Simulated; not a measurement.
The system is Co.

```xyz
2
Lattice="2.4720 0.0000 0.0000 -1.2360 2.1408 0.0000 0.0000 0.0000 4.0211" Properties=species:S:1:pos:R:3 pbc="T T T"
Co    1.2360    0.7136    3.0159
Co    0.0000    1.4272    1.0053
```

Base run:

- Program: an electronic-structure code
- Functional: PBEsol
- Potentials or basis: all-electron LAPW, scalar-relativistic
- Cutoff: 315 eV (chosen from the basis error)
- Basis error allowed: 0.001 eV/atom
- k mesh: 12 × 12 × 7
- Occupations: fermi-dirac, width 0.05 eV
- Spin: collinear spin, ferromagnetic start
- Starting moments: [2.0, 2.0] μB

Its results: pressure -5.8 GPa; net moment 3.20 μB per cell; site moments Co +1.65 μB.

**Question.** The run is repeated on the same cell with these changes: functional from PBEsol to r2SCAN. What comes out?

**Answer.** Pressure 0.3 GPa; net moment 3.56 μB per cell; site moments Co +1.87 μB.

Wall-clock times with 2 atoms in the input: PBEsol band structure, 19 s; r2SCAN band structure, 34 s. They ran on 2 threads of Arm Neoverse V2. This isn't a like-for-like benchmark. The hosts were shared, and the program was a development build.
